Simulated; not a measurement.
**ScF3: squeezing one contact**

One table from this session's results is given with a row withheld; the runs are named, their logs left out.

Computed with an electronic-structure code (DFT PBE, with the methods named in each step, unless a step's input says otherwise).

## The starting structure

The structure is cubic, space group Pm-3m (No. 221). The conventional cell has a = 4.012 Å, b = 4.012 Å, c = 4.012 Å, α = 90.00°, β = 90.00°, γ = 90.00°. Around Sc (site symmetry m-3m) lie 6 F at 2.01 Å. F (site symmetry 4/mmm) has 2 Sc at 2.01 Å in its first shell of neighbours.

As a file:

```
CELL_PARAMETERS angstrom
4.01245 0.00000 0.00000
0.00000 4.01245 0.00000
0.00000 0.00000 4.01245
ATOMIC_POSITIONS crystal
Sc 0.00000 0.00000 0.00000
F 0.50000 0.00000 0.00000
F 0.00000 0.50000 0.00000
F 0.00000 0.00000 0.50000
```

Atoms are numbered in the order of the input: Sc1, F2, F3, F4.

The first run:

The input, input.yaml:

```yaml
crystal:
  lattice:
    - [4.01245, 0.0, 0.0]
    - [0.0, 4.01245, 0.0]
    - [0.0, 0.0, 4.01245]
  atoms:
    - { symbol: Sc, position: [0.0, 0.0, 0.0] }
    - { symbol: F, position: [0.5, 0.0, 0.0] }
    - { symbol: F, position: [0.0, 0.5, 0.0] }
    - { symbol: F, position: [0.0, 0.0, 0.5] }
kpoints:
  mp_grid: { grid: [5, 5, 5] }
scf:
  occupations: { method: fermi_dirac, width: 0.03 }
hamiltonian:
  xc: pbe
  pseudopotentials: { kind: all_electron, lapw: { basis_error: 0.001 } }
output:
  forces: true
  stress: true
  eigenvalues: true
  populations: true
```

Run with:

```console
$ dft run input.yaml --threads 1 --pin off --max-ram 3072MiB --backend cpu --events-out ev --progress --plain --runs-dir out
```

Steps of the session up to this table: The bond as given, LAPW; Shortest bond scaled by 1, crystal datasets; Shortest bond scaled by 1.12, LAPW; Shortest bond scaled by 0.95, LAPW; Shortest bond scaled by 0.9, LAPW; Shortest bond scaled by 0.85, LAPW; Shortest bond scaled by 0.85, norm-conserving.

One table of the session follows, with a row left open; its other results are not shown here.

```
              method  length (Å)  pressure (GPa)  gap on the k mesh (eV)  largest force (eV/Å)
                LAPW       1.705           10.85                    6.65                 5.758
                LAPW       1.806            6.72                    6.53                 2.900
                LAPW       1.906            4.42                    6.44                 1.179
                LAPW       2.006            3.68                    6.40                 0.000
                LAPW       2.247            8.14                    6.57                 3.869
                 PAW       1.705           10.87                    6.65                 5.774
                 PAW       1.806               ?                       ?                     ?
                 PAW       1.906            4.40                    6.45                 1.173
                 PAW       2.006            3.66                    6.40                 0.000
                 PAW       2.247            8.13                    6.57                 3.870
PAW (level accurate)       1.705           10.86                    6.65                 5.761
    crystal datasets       2.006            3.68                    6.40                 0.000
     norm-conserving       1.705           10.91                    6.65                 5.796
```

Estimate the missing values for PAW, 1.806.

As computed: pressure (GPa): 6.71; gap on the k mesh (eV): 6.53; largest force (eV/Å): 2.894. In the column «pressure (GPa)» it lies between LAPW, 1.906 (4.42) and LAPW, 1.806 (6.72).

Caveats from the session: Rows by PAW come from runs of the same series that aren't printed here. Warnings in the runs' records: crystal datasets made.

Time and hardware: 13 timed runs behind this (inputs of 4 atoms) took 1.2 to 45 s of wall time each (median 8.8 s), on one thread of Arm Neoverse V1. The hosts were shared, and the program was a development build.
